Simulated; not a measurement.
# Mg3ZnO4: one candidate structure, part 2 of 2

Where does Mg3ZnO4 go from the start given, structure listed in a database for this formula (R-3m, No. 166)?

DFT PBE, scalar-relativistic, plane waves, PAW. The steps go on from the part before.

### 3 Full relaxation (candidate A)

File input.yaml:

```yaml
crystal:
  lattice:
    - [1.5127971401, 0.8734138361, 9.8561544949]
    - [-1.5127971401, 0.8734138361, 9.8561544949]
    - [0.0, -1.7468276722, 9.8561544949]
  atoms:
    - { symbol: Mg, position: [0.750222, 0.750222, 0.750222] }
    - { symbol: Mg, position: [0.5, 0.5, 0.5] }
    - { symbol: Mg, position: [0.249778, 0.249778, 0.249778] }
    - { symbol: Zn, position: [0.0, 0.0, 0.0] }
    - { symbol: O, position: [0.874929, 0.874929, 0.874929] }
    - { symbol: O, position: [0.623483, 0.623483, 0.623483] }
    - { symbol: O, position: [0.376517, 0.376517, 0.376517] }
    - { symbol: O, position: [0.125071, 0.125071, 0.125071] }
basis:
  ecutwfc: 420
kpoints:
  mp_grid: { grid: [12, 12, 12] }
hamiltonian:
  xc: pbe
scf:
  occupations: { method: gaussian, width: 0.02 }
output:
  forces: true
  stress: true
  eigenvalues: true
relax:
  adjacent_minimum: "off"
  f_tol: 0.01
  max_steps: 80
  cell: { stress_tol: 0.05 }
```

Launch:

```
> dft run input.yaml --threads 1 --pin off --max-ram 2560MiB --backend cpu --events-out ev --progress --plain --runs-dir out
```

Standard output:

```text
Warning: RAYON_NUM_THREADS=1 ignored (pool sized by the plan → 1); use --threads N
basis.fft_grid_basis auto: the FFT boxes are laid along the combinations [[1, 0, -1], [0, 1, -1], [0, 0, 1]] of the cell's own vectors, 3.026, 3.026 and 10.010 Å long. The dense box has 24×24×72 points. Along the cell's own vectors, as sized, it would have 72×72×72, 9.00 times as many. Of the 12 symmetry operations that the crystal satisfies within crystal.symmetry.tolerance (time reversal apart; of a slab, those that keep its plane) the dense box along the cell's own vectors carries 12, and the one as laid loses 8 of those. basis.fft_grid_basis: typed keeps the cell's own vectors: state it where this run's energies or levels are differenced outside the engine with another run's, or held beside a run that keeps those vectors.
Engine: dft, aarch64-unknown-linux-gnu
Pseudopotentials: kind: paw
Pseudopotential: Mg, paw, valence charge 10, recommended cutoff 420 eV (normal), Mg.paw
Pseudopotential: Zn, paw, valence charge 12, recommended cutoff 420 eV (normal), Zn.paw
Pseudopotential: O, paw, valence charge 6, recommended cutoff 420 eV (normal), O.paw
Functional definition: PBE
  parameter kappa = 0.804
  parameter beta = 0.06672455060314922
  exchange = pbe_x(kappa = kappa, mu = beta*pi^2/3)
  correlation = pbe_c(beta = beta)
Crystal: 8 atoms, lattice volume = 78.138 Å³
Basis set: ecut = 420 eV, 1509 PW (Γ), FFT grids on a1−a3, a2−a3, a3, exchange–correlation on 48×48×144 points (8 copies of the dense FFT grid, shifted against one another)
Bands: 41, of which v1, the nominal top of the filled ones, is band 33 counted from 1 (32 counted from 0)
Symmetry: 12 space group operations
Space group: R-3m (ITA 166), of the structure as read, at distance tolerance 4.3e-5 Å
k-points: 189 of 1728
Non-local potential: Mg, projectors of the file, l = 0: 3, l = 1: 2, l = 2: 1
Non-local potential: Zn, projectors of the file, l = 0: 2, l = 1: 2, l = 2: 3, l = 3: 1
Non-local potential: O, projectors of the file, l = 0: 2, l = 1: 2, l = 2: 1
PAW form: soft (Blöchl's): semilocal exchange-correlation on the pseudo side does not see the compensation charge
PAW one-centre angular grid: Mg, 110 points (default); XC on 64 Gauss nodes
PAW one-centre angular grid: Zn, 590 points (default); XC on 64 Gauss nodes
PAW one-centre angular grid: O, 110 points (default); XC on 64 Gauss nodes
Initial density: superposition of atomic densities (neutral atoms: chi_scale 0, normalization atom), corrected by the library's trained network
Initial wavefunctions: pseudopotential atomic-orbital guess
Functional: x = pbe(κ = 0.804, μ = 0.2195149727645171), c = pbe(β = 0.06672455060314922)
SCF iter   1: F=—  HF=-11368.966868 eV  |F-HF|=—  |Δ(HF+E_count)|=         —  Δρ=1.00e-3  dr2=2.66e-3  ethr=1.77e-3  ⟨swp⟩=6.3  Hψ=33050  notcnv=0  defer=11
preconditioner: auto → Resta (q_TF=auto, 2.653 Å⁻¹)  ε∞=4.4  [insulator: Δε(μ)=3.108 eV  Ē_g=14.839 eV  σ=0.020 eV  W_gap=1.00  n_scr=32 (ndim 8)  ℏωp=27.2 eV  f_vac=0.000  D(μ)=0.00/eV (n_scr^D=0)  ε∞_Penn≈4.4]
SCF iter   2: F=—  HF=-11368.966432 eV  |F-HF|=—  |Δ(HF+E_count)|=   4.36e-4  Δρ=5.37e-4  dr2=1.18e-3  ethr=4.03e-6  ⟨swp⟩=2.3  Hψ=12968  notcnv=0  defer=398
SCF iter   3: F=—  HF=-11368.966305 eV  |F-HF|=—  |Δ(HF+E_count)|=   1.27e-4  Δρ=3.19e-4  dr2=1.41e-4  ethr=1.79e-6  ⟨swp⟩=2.0  Hψ=11165  notcnv=0  defer=398
SCF iter   4: F=—  HF=-11368.966250 eV  |F-HF|=—  |Δ(HF+E_count)|=   5.49e-5  Δρ=1.80e-4  dr2=3.13e-5  ethr=2.14e-7  ⟨swp⟩=2.0  Hψ=10324  notcnv=0  defer=398
SCF iter   5: F=—  HF=-11368.966179 eV  |F-HF|=—  |Δ(HF+E_count)|=   7.11e-5  Δρ=8.41e-5  dr2=5.19e-6  ethr=4.75e-8  ⟨swp⟩=2.0  Hψ=10330  notcnv=0  defer=401
SCF iter   6: F=—  HF=-11368.966177 eV  |F-HF|=—  |Δ(HF+E_count)|=   1.80e-6  Δρ=3.43e-5  dr2=6.18e-7  ethr=7.86e-9  ⟨swp⟩=2.0  Hψ=10336  notcnv=0  defer=404
SCF iter   7: F=-11368.966177 eV  HF=-11368.966177 eV  |F-HF|=2.41e-8  |Δ(HF+E_count)|=   3.73e-9  Δρ=8.23e-6  dr2=3.45e-8  ethr=1.52e-10  ⟨swp⟩=7.7  Hψ=37974  notcnv=0
SCF 1 converged in 7 iterations: F = -11368.966177 eV  dr2 = 3.45e-8
relax step   1: F+E_penalty+E_count = -11368.96617712 eV  Δ(F+E_penalty+E_count) = +0.000e0 eV  max|allowed force component| = 3.959e-2 eV/Å  Δτ_max = 0.0000 Å  P = -0.157 GPa  Ω = 78.138 Å³  (7 SCF iters, dr2 threshold 1.00e-7 eV, accepted)
Crystal: 8 atoms, lattice volume = 78.098 Å³
Initial density: handed on by an earlier stage of this run
Initial wavefunctions: those handed on with the density
iter 1 solved again at ethr=8.35e-8 eV; its pass at ethr=3.10e-3 eV (dr2=5.51e-5 eV) is discarded
SCF iter   1: F=—  HF=-11368.966701 eV  |F-HF|=—  |Δ(HF+E_count)|=         —  Δρ=4.00e-4  dr2=5.47e-5  ethr=8.35e-8  ⟨swp⟩=2.8  Hψ=29719  notcnv=0
preconditioner: auto → Resta (q_TF=auto, 2.653 Å⁻¹)  ε∞=4.4  [insulator: Δε(μ)=3.125 eV  Ē_g=14.856 eV  σ=0.020 eV  W_gap=1.00  n_scr=32 (ndim 8)  ℏωp=27.2 eV  f_vac=0.000  D(μ)=0.00/eV (n_scr^D=0)  ε∞_Penn≈4.4]
SCF iter   2: F=—  HF=-11368.966638 eV  |F-HF|=—  |Δ(HF+E_count)|=   6.27e-5  Δρ=2.15e-4  dr2=1.68e-5  ethr=8.28e-8  ⟨swp⟩=1.0  Hψ=7749  notcnv=0
SCF iter   3: F=—  HF=-11368.966640 eV  |F-HF|=—  |Δ(HF+E_count)|=   2.06e-6  Δρ=4.41e-5  dr2=1.04e-6  ethr=2.55e-8  ⟨swp⟩=2.1  Hψ=11816  notcnv=0
SCF iter   4: F=—  HF=-11368.966639 eV  |F-HF|=—  |Δ(HF+E_count)|=   5.58e-7  Δρ=1.53e-5  dr2=2.09e-7  ethr=1.57e-9  ⟨swp⟩=2.0  Hψ=10962  notcnv=0
iter 5 did not close the SCF: its close was put off for the readings that it lacked (scf_convergence_deferred on its scf_iter line)
SCF iter   5: F=-11368.966639 eV  HF=-11368.966639 eV  |F-HF|=2.81e-8  |Δ(HF+E_count)|=   2.84e-9  Δρ=4.53e-6  dr2=3.76e-8  ethr=3.17e-10  ⟨swp⟩=2.0  Hψ=10962  notcnv=0
SCF iter   6: F=-11368.966639 eV  HF=-11368.966639 eV  |F-HF|=3.49e-9  |Δ(HF+E_count)|=   6.65e-9  Δρ=1.15e-6  dr2=4.11e-9  ethr=5.69e-11  ⟨swp⟩=2.5  Hψ=23991  notcnv=0
SCF 2 converged in 6 iterations: F = -11368.966639 eV  dr2 = 4.11e-9
relax step   2: F+E_penalty+E_count = -11368.96663947 eV  Δ(F+E_penalty+E_count) = -4.623e-4 eV  max|allowed force component| = 1.470e-2 eV/Å  Δτ_max = 0.0030 Å  P = -0.084 GPa  Ω = 78.098 Å³  energy of the carried Pulay correction = +1.617e-4 eV  (6 SCF iters, dr2 threshold 9.79e-8 eV, accepted)
Crystal: 8 atoms, lattice volume = 78.065 Å³
iter 1 solved again at ethr=1.53e-8 eV; its pass at ethr=3.10e-3 eV (dr2=1.01e-5 eV) is discarded
SCF iter   1: F=—  HF=-11368.966879 eV  |F-HF|=—  |Δ(HF+E_count)|=         —  Δρ=1.56e-4  dr2=9.70e-6  ethr=1.53e-8  ⟨swp⟩=2.2  Hψ=30816  notcnv=0
preconditioner: auto → Resta (q_TF=auto, 2.653 Å⁻¹)  ε∞=4.4  [insulator: Δε(μ)=3.126 eV  Ē_g=14.859 eV  σ=0.020 eV  W_gap=1.00  n_scr=32 (ndim 8)  ℏωp=27.2 eV  f_vac=0.000  D(μ)=0.00/eV (n_scr^D=0)  ε∞_Penn≈4.4]
SCF iter   2: F=—  HF=-11368.966818 eV  |F-HF|=—  |Δ(HF+E_count)|=   6.13e-5  Δρ=8.23e-5  dr2=3.00e-6  ethr=1.47e-8  ⟨swp⟩=2.0  Hψ=12689  notcnv=0
SCF iter   3: F=—  HF=-11368.966818 eV  |F-HF|=—  |Δ(HF+E_count)|=   2.65e-7  Δρ=2.50e-5  dr2=3.62e-7  ethr=4.55e-9  ⟨swp⟩=2.0  Hψ=12784  notcnv=0
SCF iter   4: F=—  HF=-11368.966818 eV  |F-HF|=—  |Δ(HF+E_count)|=   2.00e-7  Δρ=6.86e-6  dr2=6.42e-8  ethr=5.48e-10  ⟨swp⟩=2.0  Hψ=10962  notcnv=0
iter 5 did not close the SCF: its close was put off for the readings that it lacked (scf_convergence_deferred on its scf_iter line)
SCF iter   5: F=-11368.966818 eV  HF=-11368.966818 eV  |F-HF|=1.01e-8  |Δ(HF+E_count)|=   8.23e-9  Δρ=2.37e-6  dr2=1.21e-8  ethr=9.73e-11  ⟨swp⟩=2.1  Hψ=11240  notcnv=0
SCF iter   6: F=-11368.966818 eV  HF=-11368.966818 eV  |F-HF|=8.28e-10  |Δ(HF+E_count)|=   3.42e-9  Δρ=7.10e-7  dr2=1.09e-9  ethr=1.83e-11  ⟨swp⟩=2.9  Hψ=24893  notcnv=0
SCF 3 converged in 6 iterations: F = -11368.966818 eV  dr2 = 1.09e-9
relax step   3: F+E_penalty+E_count = -11368.96681793 eV  Δ(F+E_penalty+E_count) = -1.785e-4 eV  max|allowed force component| = 2.005e-3 eV/Å  Δτ_max = 0.0014 Å  P = -0.017 GPa  Ω = 78.065 Å³  energy of the carried Pulay correction = +3.003e-4 eV  (6 SCF iters, dr2 threshold 1.91e-8 eV, accepted)
Initial wavefunctions: pseudopotential atomic-orbital guess (no wavefunctions were taken with the density)
iter 1 solved again at ethr=1.68e-8 eV; its pass at ethr=3.10e-3 eV (dr2=1.11e-5 eV) is discarded
SCF iter   1: F=—  HF=-11368.966609 eV  |F-HF|=—  |Δ(HF+E_count)|=         —  Δρ=7.21e-6  dr2=6.61e-9  ethr=1.68e-8  ⟨swp⟩=3.1  Hψ=55980  notcnv=0
SCF iter   2: F=—  HF=-11368.966548 eV  |F-HF|=—  |Δ(HF+E_count)|=   6.06e-5  Δρ=4.09e-6  dr2=3.06e-9  ethr=1.00e-11  ⟨swp⟩=2.9  Hψ=14577  notcnv=0
SCF iter   3: F=—  HF=-11368.966548 eV  |F-HF|=—  |Δ(HF+E_count)|=   3.30e-9  Δρ=1.13e-6  dr2=5.32e-10  ethr=4.63e-12  ⟨swp⟩=2.1  Hψ=11518  notcnv=0
SCF iter   4: F=—  HF=-11368.966548 eV  |F-HF|=—  |Δ(HF+E_count)|=  1.00e-10  Δρ=4.33e-7  dr2=1.75e-10  ethr=1.00e-12  ⟨swp⟩=2.0  Hψ=10962  notcnv=0
iter 5 did not close the SCF: its close was put off for the readings that it lacked (scf_convergence_deferred on its scf_iter line)
SCF iter   5: F=-11368.966548 eV  HF=-11368.966548 eV  |F-HF|=3.46e-11  |Δ(HF+E_count)|=  3.27e-11  Δρ=1.63e-7  dr2=3.79e-11  ethr=1.00e-12  ⟨swp⟩=1.6  Hψ=9590  notcnv=0
SCF iter   6: F=-11368.966548 eV  HF=-11368.966548 eV  |F-HF|=3.64e-12  |Δ(HF+E_count)|=  9.09e-12  Δρ=7.40e-8  dr2=1.02e-11  ethr=1.00e-12  ⟨swp⟩=3.0  Hψ=25229  notcnv=0
SCF 4 converged in 6 iterations: F = -11368.966548 eV  dr2 = 1.02e-11
relax step   4: F+E_penalty+E_count = -11368.96654844 eV  Δ(F+E_penalty+E_count) = +2.695e-4 eV  max|allowed force component| = 1.948e-3 eV/Å  Δτ_max = 0.0000 Å  P = -0.023 GPa  Ω = 78.065 Å³  stress off target by 3.00e-2 GPa  SCF on the basis re-selected at this cell (its energy is not comparable with the rows above)  (6 SCF iters)
basis re-selected at this cell: Δ(F+E_penalty+E_count) = +2.695e-4 eV, ΔP = -0.007 GPa vs the last step (what re-selecting the basis moved, of the pressure what is left beyond the Pulay correction that the steps carried, after the strain that the cell walked since its last selection, with what the two solves' SCF thresholds leave and, on support functions, any second-order correction that the steps lacked; it is no measure of the basis error at this ecutwfc). This SCF's stress stands 3.00e-2 GPa from its target on what of the cell is left free (relax.cell.stress_tol is 5.00e-2 GPa) and its largest allowed force component is 1.95e-3 eV/Å (relax.f_tol is 1.00e-2 eV/Å): within both
SCF converged after 6 iterations
Free energy (F): -11368.966548 eV
Harris-Foulkes:  -11368.966548 eV  (|F-HF|=3.64e-12)
Internal energy: -11368.966548 eV  (E = F + TS)
E sigma→0 (E₀):  -11368.966548 eV
Fermi energy:    9.858370 eV
--- Per-component energies (eV) ---
  E_band       = -825.293449
  E_kinetic    = 1070.625592
  E_local      = -6630.990890  (includes V_loc(G=0)·N_el)
  E_nonlocal   = 1097.951973
  E_hartree    = 2408.977029
  E_xc         = -524.752028
  E_vxc        = -548.341248  (∫ρ·V_xc dr)
  E_paw        = -3343.050233  (= ΣΔE_a)
  E_vpaw       = -632.502279  (= ΣTr[D̂ρ^β])
  E_aug_tail   = 0.009347  (compensation charges beyond the density's cutoff)
  E_ewald      = -5447.737338
  E_smearing   = -0.000000  (= −TS)
  E_closure    = -0.000000  (closes the sum)
  Σ components = -11368.966548   (vs F -11368.966548, Δ=0.00e0)
--- Forces (eV/Å), atoms counted from 1 ---
  atom   1  Mg    -0.00000000    -0.00000000    -0.00023571
  atom   2  Mg     0.00000000    -0.00000000    -0.00000000
  atom   3  Mg     0.00000000     0.00000000     0.00023571
  atom   4  Zn     0.00000000     0.00000000    -0.00000000
  atom   5  O      0.00000000    -0.00000000    -0.00006298
  atom   6  O     -0.00000000    -0.00000000     0.00194846
  atom   7  O      0.00000000     0.00000000    -0.00194846
  atom   8  O     -0.00000000     0.00000000     0.00006298
  max |Σ_I F_I| component: 2.17e-19 eV/Å
--- Stress (GPa, compression-positive) ---
       -0.019959       0.000000      -0.000000
        0.000000      -0.019959      -0.000000
       -0.000000       0.000000      -0.030037
  P = ⅓ Tr σ = -0.0233 GPa (-0.233 kbar)
--- Band table (eV; the first three rows and the last of 189) ---
  k-point 0: bands = ["-64.4348", "-64.4346", "-64.3985", "-31.2165", "-31.2027", "-31.1676", "-31.1676", "-31.1674", "-31.1674", "-31.1533", "-31.1307", "-31.1307", "-9.2346", "-8.6602", "-8.5713", "-7.9061", "2.5736", "3.5841", "3.5841", "4.1725", "4.1725", "4.3439", "5.3400", "5.3898", "7.4990", "7.4990", "7.5101", "7.5101", "7.8970", "7.9326", "7.9326", "8.2694", "8.2694", "11.4213", "14.1797", "14.3419", "15.4236", "19.7655", "20.4076", "20.5829", "22.7730"]
  k-point 1: bands = ["-64.4345", "-64.4343", "-64.3982", "-31.2152", "-31.2023", "-31.1716", "-31.1712", "-31.1685", "-31.1682", "-31.1526", "-31.1340", "-31.1314", "-9.1705", "-8.6217", "-8.5173", "-7.8845", "2.6637", "3.5229", "3.6081", "4.1394", "4.1573", "4.3869", "5.2516", "5.4460", "7.2861", "7.3428", "7.4472", "7.4657", "7.5266", "7.7229", "7.8888", "8.1648", "8.2340", "11.8434", "14.4046", "14.6971", "15.7423", "19.7167", "20.2760", "20.4295", "21.9944"]
  k-point 2: bands = ["-64.4336", "-64.4335", "-64.3974", "-31.2116", "-31.2011", "-31.1823", "-31.1809", "-31.1708", "-31.1704", "-31.1517", "-31.1430", "-31.1335", "-8.9887", "-8.5080", "-8.3728", "-7.8256", "2.9111", "3.3922", "3.6642", "4.0112", "4.1303", "4.5035", "4.9666", "5.5545", "6.5919", "6.8229", "6.9263", "7.3062", "7.3353", "7.3418", "7.7672", "8.0635", "8.1556", "12.7116", "14.9641", "15.5021", "16.5256", "19.5421", "19.8649", "19.9712", "20.7007"]
  k-point 188: bands = ["-64.4348", "-64.4346", "-64.3985", "-31.2166", "-31.2027", "-31.1676", "-31.1676", "-31.1674", "-31.1674", "-31.1533", "-31.1307", "-31.1307", "-9.1558", "-8.9429", "-8.2420", "-8.0328", "2.6808", "3.5842", "3.5842", "4.1005", "4.1725", "4.1725", "4.8101", "6.8679", "6.9232", "7.3977", "7.3977", "7.7228", "7.7228", "7.7954", "7.7954", "8.2953", "8.2953", "11.9824", "13.2009", "14.9651", "15.3940", "19.5334", "20.1443", "21.9754", "22.6546"]
--- Relaxed structure (3 steps of the walk, 3 accepted, 1 SCFs on fresh bases) ---
  F+E_penalty+E_count = -11368.96654844 eV   max|allowed force component| = 1.948e-3 eV/Å   (the final SCF, on the basis selected at the relaxed cell)
  cell:  # Å, volume = 78.0646 Å³
    - [1.51219417514659, 0.8730657140878668, 9.854807626513853]
    - [-1.51219417514659, 0.8730657140878668, 9.854807626513853]
    - [-3.993878815980381e-34, -1.7461314281757336, 9.854807626513853]
  atoms:
    - { symbol: Mg, position: [0.750359161124967, 0.750359161124967, 0.750359161124967] }
    - { symbol: Mg, position: [0.5000000000000001, 0.5000000000000001, 0.5000000000000001] }
    - { symbol: Mg, position: [0.24964083887503302, 0.24964083887503302, 0.24964083887503302] }
    - { symbol: Zn, position: [5.500127727535709e-21, 5.500127727535716e-21, 5.500127727535706e-21] }
    - { symbol: O, position: [0.8747880106588011, 0.8747880106588011, 0.8747880106588011] }
    - { symbol: O, position: [0.6234542603507737, 0.6234542603507737, 0.6234542603507737] }
    - { symbol: O, position: [0.37654573964922633, 0.37654573964922633, 0.37654573964922633] }
    - { symbol: O, position: [0.12521198934119898, 0.12521198934119898, 0.12521198934119898] }
```

Wall time 1.8 min (1 thread of Arm Neoverse V2, shared host); peak memory 0.67 GiB.

Step by step:

| step | energy from step 1 (eV/cell) | largest force component (eV/Å) | pressure (GPa) | volume (Å³) |
| --- | --- | --- | --- | --- |
| 1 | 0.0000 | 0.0396 | -0.16 | 78.14 |
| 2 | -0.0005 | 0.0147 | -0.08 | 78.10 |
| 3 | -0.0006 | 0.0020 | -0.02 | 78.06 |
| 4 | -0.0004 | 0.0019 | -0.02 | 78.06 |

Step 1 is the start. Step 4 repeats the geometry before it on a plane-wave basis chosen anew for that cell, so its energy need not be comparable with the rows above.

Lengths and angles in the start's conventional setting:

|  | before | after | change |
| --- | --- | --- | --- |
| a (Å) | 3.026 | 3.024 | 0.0 % |
| b (Å) | 3.026 | 3.024 | 0.0 % |
| c (Å) | 29.568 | 29.564 | 0.0 % |
| volume (Å³/atom) | 9.77 | 9.76 | -0.1 % |
| shortest distance (Å) | 2.116 | 2.117 | +0.1 % |
| space group (0.01 Å) | R-3m | R-3m | same |

Forces and stress were held to the start's 12 operations: a distortion of lower symmetry was not tested.

### 4 Results

What follows sums up all 2 parts.

Formation energies count from the elements, computed with the same settings in runs not shown here.

Rows marked E are candidates relaxed earlier by the same steps.

```
candidate                                                              start  space group at the end  atoms  volume (Å³/atom)  energy above the lowest (meV/atom)  gap on the mesh (eV)  formation energy (eV/atom)
       E1   structure listed in a database for this formula (Pm-3m, No. 221)                   Pm-3m      8              9.77                                 0.0                  2.14                      -2.336
       E2     structure listed in a database for this formula (Cmmm, No. 65)                    Cmmm      8              9.76                                 1.0                  3.18                      -2.335
       E3  structure listed in a database for this formula (P4/mmm, No. 123)                  P4/mmm      8              9.77                                 2.1                  2.47                      -2.334
        A    structure listed in a database for this formula (R-3m, No. 166)                    R-3m      8              9.76                                 3.7                  3.13                      -2.332
```

**Reading.** E1 and E2 end within 1.0 meV/atom of each other, too close to rank at this accuracy. Other structures, not tried here, may lie lower. With -2.34 eV/atom the lowest lies under the elements, which doesn't yet make it stable against other compounds of them.

The gaps are Kohn-Sham values of a semilocal functional, not quasiparticle or optical gaps. Such gaps usually fall short of the measured ones.
